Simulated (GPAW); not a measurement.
**BW2 in GPAW: the effect of functional**

Crystal: BW2.

```xyz
6
Lattice="-2.7840 2.7840 2.3720 2.7840 -2.7840 2.3720 2.7840 2.7840 -2.3720" Properties=species:S:1:pos:R:3 pbc="T T T"
W     0.9421    1.8419    2.3720
W     1.8419   -0.9421    2.3720
W     1.8419    0.9421    0.0000
W     0.9421    3.7261    0.0000
B     0.0000    0.0000    3.5580
B     0.0000    0.0000    1.1860
```

Alike in all runs:

- Program: GPAW 26.7.0
- Task: band structure
- Cutoff: 800 eV
- Basis: pw
- k mesh: 5 × 5 × 5
- Occupations: fermi-dirac, width 0.05 eV
- Spin: no spin polarisation

```tsv
functional	potentials or basis	pressure (GPa)	largest force (eV/Å)
LDA	the program's PAW data sets (release 1.2.1) made for this functional	-10.5	0.11
PBE	GPAW PAW data sets (gpaw-data 1.2.1)	4.3	0.15
PBEsol	PAW data sets generated in the run's folder for this functional	-3.9	0.15
RPBE	the program's PAW data sets (release 1.2.1) made for this functional	8.8	0.17
revPBE	the program's PAW data sets (release 1.2.1) made for this functional	?	?
BLYP	PAW data sets generated in the run's folder for this functional	13.8	0.07
```

What does the run with functional revPBE give?

Pressure 7.6 GPa; largest force 0.17 eV/Å.

Wall time of the runs with 6 atoms in the input: BLYP band structure, 6 min; RPBE band structure, 6.5 min; PBE band structure, 6.6 min; revPBE band structure, 6.7 min; PBEsol band structure, 6.7 min; LDA band structure, 6.8 min. They ran on one thread of Arm Neoverse V1. This isn't a like-for-like benchmark. The hosts were shared, so the times are rough.
